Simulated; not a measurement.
# TeRh (P6_3/mmc): band structure with PBEsol

Aim: the band structure of TeRh with PBEsol.

Program: an electronic-structure code. These are calculated values, not measurements. Logs are shortened: lines on timing, memory, paths and dates and some standing lists are left out, and cuts for length are marked.

## 1. Starting point

Symmetry: P6_3/mmc, No. 194, hexagonal system. The conventional cell has a = 3.990 Å, b = 3.990 Å, c = 5.660 Å, α = 90.00°, β = 90.00°, γ = 120.00°. Around Te (site symmetry -6m2) lie 6 Rh at 2.70 Å. Rh (site symmetry -3m) has 6 Te at 2.70 Å and 2 Rh at 2.83 Å as nearest neighbours.

## 2. Band structure, PBEsol

The input, input.yaml:

```yaml
crystal:
  lattice:
    - [3.99, 0.0, 0.0]
    - [-1.995, 3.4554413611, 0.0]
    - [0.0, 0.0, 5.66]
  atoms:
    - { symbol: Te, position: [0.6666666667, 0.3333333333, 0.75] }
    - { symbol: Te, position: [0.3333333333, 0.6666666667, 0.25] }
    - { symbol: Rh, position: [0.0, 0.0, 0.5] }
    - { symbol: Rh, position: [0.0, 0.0, 0.0] }
hamiltonian:
  xc: pbesol
  pseudopotentials: { kind: paw }
kpoints:
  mp_grid: { grid: [8, 8, 5] }
  band_path:
    path:
      - [[0.0, 0.0, 0.0], [0.5, 0.0, 0.0], [0.3333333333, 0.3333333333, 0.0], [0.0, 0.0, 0.0], [0.0, 0.0, 0.5], [0.5, 0.0, 0.5], [0.3333333333, 0.3333333333, 0.5], [0.0, 0.0, 0.5]]
      - [[0.5, 0.0, 0.5], [0.5, 0.0, 0.0]]
      - [[0.3333333333, 0.3333333333, 0.0], [0.3333333333, 0.3333333333, 0.5]]
    npoints: 14
scf:
  occupations: { method: fermi_dirac, width: 0.05 }
  n_extra_bands: 10
output:
  forces: true
  stress: true
  eigenvalues: true
  fatbands: true
  write_density: true
  write_potential: true
  elf: true
  volumetric_format: npy
```

Potentials or basis: built-in PAW.

Run with:

```sh
> dft run input.yaml --threads 2 --pin off --max-ram 5632MiB --backend cpu --events-out ev --progress --plain --runs-dir out
```

Output:

```text
Warning: RAYON_NUM_THREADS=2 ignored (pool sized by the plan → 2); use --threads N
scf.n_extra_bands = 10 over 33 filled bands (N_el = 66.0): the run solves 43 bands
Engine: dft, aarch64-unknown-linux-gnu
Pseudopotentials: kind: paw
Pseudopotential: Te, paw, valence charge 16, recommended cutoff 420 eV (normal), Te.paw
Pseudopotential: Rh, paw, valence charge 17, recommended cutoff 420 eV (normal), Rh.paw
Functional definition: PBEsol
  exchange = pbesol_x
  correlation = pbesol_c
Crystal: 4 atoms, lattice volume = 78.036 Å³
Basis set: ecut = 420 eV, 1543 PW (Γ), exchange–correlation on 54×54×80 points (8 copies of the dense FFT grid, shifted against one another)
Bands: 43, of which v1, the nominal top of the filled ones, is band 33 counted from 1 (32 counted from 0)
Symmetry: 24 space group operations
Space group: P63/mmc (ITA 194), of the structure as read, at distance tolerance 4.3e-5 Å
k-points: 30 of 320
Non-local potential: Te, projectors of the file, l = 0: 2, l = 1: 2, l = 2: 2, l = 3: 2
Non-local potential: Rh, projectors of the file, l = 0: 3, l = 1: 2, l = 2: 2, l = 3: 1
PAW form: soft (Blöchl's): semilocal exchange-correlation on the pseudo side does not see the compensation charge
PAW frozen core: Te, regenerated for the run's functional, and the local potential with it (the file was generated under x = pbe(κ = 0.804, μ = 0.2195149727645171), c = pbe(β = 0.06672455060314922))
PAW frozen core: Rh, regenerated for the run's functional, and the local potential with it (the file was generated under x = pbe(κ = 0.804, μ = 0.2195149727645171), c = pbe(β = 0.06672455060314922))
PAW one-centre angular grid: Te, 590 points (default); XC on 64 Gauss nodes
PAW one-centre angular grid: Rh, 590 points (default); XC on 64 Gauss nodes
Initial density: superposition of atomic densities (neutral atoms: chi_scale 0, normalization atom), corrected by the library's trained network
Initial wavefunctions: pseudopotential atomic-orbital guess
Functional: x = pbesol(κ = 0.804, μ = 0.12345679012345678), c = pbesol(β = 0.046)
SCF iter   1: F=—  HF=-26481.816525 eV  |F-HF|=—  |Δ(HF+E_count)|=         —  Δρ=8.31e-3  dr2=5.81e-2  ethr=1.77e-3  ⟨swp⟩=6.5  Hψ=5293  notcnv=0  defer=20
preconditioner: auto → LDOS  [metal: Δε(μ)=0.050 eV  Ē_g=9.783 eV  σ=0.050 eV  W_gap=0.25  n_scr=22 (ndim 8)  ℏωp=23.0 eV  f_vac=0.010  D(μ)=3.36/eV (n_scr^D=22)  β→1.0]
SCF iter   2: F=—  HF=-26481.809144 eV  |F-HF|=—  |Δ(HF+E_count)|=   7.38e-3  Δρ=3.72e-3  dr2=7.78e-3  ethr=8.80e-5  ⟨swp⟩=2.4  Hψ=2624  notcnv=0  defer=82
preconditioner: auto → Kerker (q_TF=auto, 2.653 Å⁻¹)  [metal: Δε(μ)=0.033 eV  Ē_g=9.808 eV  σ=0.050 eV  W_gap=0.17  n_scr=22 (ndim 8)  ℏωp=23.0 eV  f_vac=0.009  D(μ)=3.32/eV (n_scr^D=22)  β→0.5]
SCF iter   3: F=—  HF=-26481.805861 eV  |F-HF|=—  |Δ(HF+E_count)|=   3.28e-3  Δρ=9.44e-4  dr2=5.55e-4  ethr=1.18e-5  ⟨swp⟩=2.2  Hψ=2065  notcnv=0  defer=82
SCF iter   4: F=—  HF=-26481.805702 eV  |F-HF|=—  |Δ(HF+E_count)|=   1.59e-4  Δρ=1.98e-4  dr2=3.96e-5  ethr=8.41e-7  ⟨swp⟩=2.2  Hψ=1788  notcnv=0  defer=82
SCF iter   5: F=—  HF=-26481.805707 eV  |F-HF|=—  |Δ(HF+E_count)|=   5.40e-6  Δρ=6.41e-5  dr2=2.66e-6  ethr=6.00e-8  ⟨swp⟩=2.1  Hψ=1979  notcnv=0  defer=82
SCF iter   6: F=—  HF=-26481.805708 eV  |F-HF|=—  |Δ(HF+E_count)|=   4.97e-7  Δρ=1.59e-5  dr2=2.93e-7  ethr=4.04e-9  ⟨swp⟩=2.1  Hψ=1516  notcnv=0  defer=82
SCF iter   7: F=-26481.805708 eV  HF=-26481.805708 eV  |F-HF|=5.05e-9  |Δ(HF+E_count)|=   5.18e-8  Δρ=4.87e-6  dr2=2.24e-8  ethr=1.52e-10  ⟨swp⟩=13.6  Hψ=9023  notcnv=0
SCF 1 converged in 7 iterations: F = -26481.805708 eV  dr2 = 2.24e-8
NSCF: frozen V_eff on 129 k-points
SCF converged after 7 iterations
Free energy (F): -26481.805708 eV
Harris-Foulkes:  -26481.805708 eV  (|F-HF|=5.05e-9)
Internal energy: -26481.779289 eV  (E = F + TS)
E sigma→0 (E₀):  -26481.792498 eV
Entropy (-TS):   -0.026419 eV (-6.605 meV/atom)
Fermi energy:    16.585582 eV
--- Per-component energies (eV) ---
  E_band       = -664.563051
  E_kinetic    = 1520.052247
  E_local      = -5808.203571  (includes V_loc(G=0)·N_el)
  E_nonlocal   = 104.326120
  E_hartree    = 2800.191922
  E_xc         = -690.615580
  E_vxc        = -767.996092  (∫ρ·V_xc dr)
  E_paw        = -16223.178146  (= ΣΔE_a)
  E_vpaw       = -1313.131210  (= ΣTr[D̂ρ^β])
  E_aug_tail   = 0.001358  (compensation charges beyond the density's cutoff)
  E_ewald      = -8185.655669
  E_core_change = 1.302030  (= ΣΔE_core)
  E_smearing   = -0.026419  (= −TS)
  E_closure    = 0.000000  (closes the sum)
  Σ components = -26481.805708   (vs F -26481.805708, Δ=0.00e0)
--- Forces (eV/Å), atoms counted from 1 ---
  atom   1  Te    -0.00000000    -0.00000000     0.00000000
  atom   2  Te    -0.00000000     0.00000000    -0.00000000
  atom   3  Rh    -0.00000000     0.00000000     0.00000000
  atom   4  Rh    -0.00000000     0.00000000    -0.00000000
  max |Σ_I F_I| component: 5.78e-18 eV/Å
--- Stress (GPa, compression-positive) ---
        0.479740      -0.000000       0.000000
        0.000000       0.479740       0.000000
        0.000000       0.000000      -1.553063
  P = ⅓ Tr σ = -0.1979 GPa (-1.979 kbar)
--- Band table (eV; the first three rows and the last of 30) ---
  k-point 0: bands = ["-61.6975", "-61.6770", "-29.8412", "-29.6574", "-29.6574", "-29.6317", "-29.6317", "-29.5941", "-21.1895", "-21.1895", "-21.1812", "-21.1799", "-21.1749", "-21.1749", "-21.1719", "-21.1719", "-21.1691", "-21.1691", "2.4383", "5.0549", "9.4436", "11.0367", "11.0367", "12.3318", "13.3361", "13.3361", "13.8856", "13.8856", "15.2330", "15.2330", "15.5728", "15.5728", "16.9745", "17.4674", "19.0397", "19.6460", "19.6460", "21.1359", "22.0422", "22.0422", "25.3924", "25.5022", "25.5022"]
  k-point 1: bands = ["-61.6956", "-61.6790", "-29.8179", "-29.6550", "-29.6550", "-29.6342", "-29.6342", "-29.6180", "-21.1878", "-21.1878", "-21.1811", "-21.1800", "-21.1747", "-21.1747", "-21.1732", "-21.1732", "-21.1696", "-21.1696", "2.6038", "4.6291", "10.0792", "11.1979", "11.1979", "12.4825", "13.3179", "13.3179", "13.4607", "13.4607", "14.8044", "14.8044", "16.1674", "16.4833", "16.4833", "16.7070", "19.4280", "19.4280", "19.6905", "21.8994", "22.2653", "22.2653", "24.7608", "24.7608", "24.7748"]
  k-point 2: bands = ["-61.6904", "-61.6841", "-29.7567", "-29.6803", "-29.6486", "-29.6486", "-29.6406", "-29.6406", "-21.1835", "-21.1835", "-21.1807", "-21.1803", "-21.1782", "-21.1782", "-21.1726", "-21.1726", "-21.1710", "-21.1710", "3.0833", "3.8153", "11.4326", "11.6703", "11.6703", "12.4141", "12.4141", "12.5044", "13.8097", "13.8097", "14.3021", "14.3021", "15.1537", "15.5668", "17.7083", "17.7083", "18.7619", "18.7619", "20.8354", "22.1431", "22.8434", "22.8434", "23.6864", "23.6864", "23.9047"]
  k-point 29: bands = ["-61.6902", "-61.6839", "-29.7562", "-29.6804", "-29.6534", "-29.6519", "-29.6452", "-29.6440", "-21.1854", "-21.1846", "-21.1839", "-21.1788", "-21.1745", "-21.1744", "-21.1708", "-21.1707", "-21.1695", "-21.1681", "4.4209", "4.4496", "10.1558", "10.3567", "11.0409", "11.6592", "12.2184", "12.2980", "13.8366", "14.2323", "14.2897", "14.5694", "14.9568", "15.1108", "15.5006", "15.8787", "18.8570", "19.2973", "21.6449", "22.3272", "22.7437", "23.4673", "24.5956", "25.1742", "25.9365"]
```

Run time: 8.9 s. Hardware: 2 threads of Arm Neoverse V2, shared host; peak memory 0.49 GiB.

Results:

```
Free energy            : -26481.8057 eV
Pressure               : -0.2 GPa
Band gap on the k mesh : none (metal or under the smearing width)
```

Levels at the corners of the path, in eV from the Fermi level:
| point | band 31 | band 32 | band 33 | band 34 | band 35 | band 36 |
| --- | --- | --- | --- | --- | --- | --- |
| Γ | -1.01 | -1.01 | 0.39 | 0.88 | 2.45 | 3.06 |
| M | -1.69 | -1.32 | -1.30 | -0.34 | 1.96 | 3.26 |
| K | -1.48 | -1.48 | -0.39 | -0.39 | 0.46 | 0.46 |
| Γ | -1.01 | -1.01 | 0.39 | 0.88 | 2.45 | 3.06 |
| A | -1.40 | -1.40 | 1.69 | 1.69 | 1.69 | 1.69 |
| L | -1.86 | -1.86 | 0.24 | 0.24 | 1.47 | 1.47 |
| H | -1.39 | -1.39 | -1.11 | -1.11 | 2.93 | 2.93 |
| A | -1.40 | -1.40 | 1.69 | 1.69 | 1.69 | 1.69 |
| L | -1.86 | -1.86 | 0.24 | 0.24 | 1.47 | 1.47 |
| M | -1.69 | -1.32 | -1.30 | -0.34 | 1.96 | 3.26 |
| K | -1.48 | -1.48 | -0.39 | -0.39 | 0.46 | 0.46 |
| H | -1.39 | -1.39 | -1.11 | -1.11 | 2.93 | 2.93 |

Caveat: spin-orbit coupling is left out, which moves the levels of the heavy elements; the PAW data sets come from PBE, with cores solved anew for the run's functional, which leaves a small shift of forces and pressure.
